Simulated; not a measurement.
The system is MgBr2.

```
CELL_PARAMETERS angstrom
3.81000 0.00000 0.00000
-1.90500 3.29956 0.00000
0.00000 0.00000 6.26000
ATOMIC_POSITIONS crystal
Br 0.66667 0.33333 0.75000
Br 0.33333 0.66667 0.25000
Mg 0.00000 0.00000 0.00000
```

Base run:

```yaml
Program: an electronic-structure code
Functional: PBEsol
Potentials_or_basis: all-electron LAPW, relativistic spinors
Cutoff: 174 eV (chosen from the basis error)
Basis_error_allowed: 0.002 eV/atom
k_mesh: 6 × 6 × 4
Occupations: fermi-dirac, width 0.05 eV
Spin: spin-orbit coupling, no magnetisation
```

Its results: band gap on the k mesh 3.96 eV, direct; pressure -0.9 GPa; largest force 0.399 eV/Å.

**Question.** The run is repeated on the same cell with these changes: potentials or basis from all-electron LAPW, relativistic spinors to all-electron LAPW, scalar-relativistic; spin from spin-orbit coupling, no magnetisation to no spin polarisation. What comes out?

**Answer.** Band gap on the k mesh 4.12 eV, direct; pressure -0.9 GPa; largest force 0.403 eV/Å.

Spin-orbit coupling splits the band edges, which narrows the gap.

Caveats: the cell's inner coordinates are idealised or old, which leaves forces on the atoms; this functional lacks dispersion, which binds the layers, so the pressure and a relaxed spacing across them are unreliable.

Wall time of the runs with 3 atoms in the input: PBEsol band structure, 8.2 s; PBEsol band structure with spin-orbit coupling, 66 s. They ran on 2 threads of Arm Neoverse V2. Launch command: `dft run input.yaml --threads 2 --pin off --max-ram 8192MiB --backend cpu --events-out ev --progress --plain --runs-dir out`. Each time covers all that its run computed. The hosts were shared, and the program was a development build.
